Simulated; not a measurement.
## SnAs under changes of volume

One of the cells (22.918 Å³/atom); the others are scaled copies at fixed shape and fractional positions:

```xyz
2
Lattice="0.0000 2.8405 2.8405 2.8405 0.0000 2.8405 2.8405 2.8405 0.0000" Properties=species:S:1:pos:R:3 pbc="T T T"
Sn    0.0000    0.0000    0.0000
As    2.8405    2.8405    2.8405
```

- Program: an electronic-structure code
- Functional: PBE
- Potentials or basis: built-in PAW
- Cutoff: 420 eV (not typed: the program's choice for these potentials)
- k mesh: 8 × 8 × 8
- Occupations: fermi-dirac, width 0.05 eV
- Spin: no spin polarisation

```tsv
volume (Å³/atom)	energy over the lowest point (meV/atom)	pressure (GPa)
21.543	87.76	10.8
22.002	60.23	8.6
22.460	38.69	6.6
22.918	22.39	4.9
23.377	?	?
23.835	3.40	1.8
24.294	0.00	0.5
```

Q: What does the run at 23.377 Å³/atom give?

A: Energy over the lowest point 10.75 meV/atom; pressure 3.3 GPa.

Worked out: A Birch-Murnaghan fit of order 3 (a polynomial in V^(-2/3)) to the other rows has its minimum at 24.52 Å³/atom, just outside them, with B0 = V·E''(V) = 62 GPa and B' = 4.4. It gives 10.74 meV/atom at 23.377 Å³/atom, against the run's 10.75, and -dE/dV = 3.3 GPa, against 3.3.

Energies are extrapolated to zero smearing.

Cost: 7 timed runs behind this (PBE single point; inputs of 2 atoms) needed 1.4 to 3 s of wall time each (median 2.1 s), on one thread of Intel Xeon at 2.3 GHz. Launch command: `dft run input.yaml --threads 1 --pin off --max-ram 3584MiB --backend cpu --events-out ev --progress --plain --runs-dir out`. The hosts were shared with other jobs. The program was a development build.
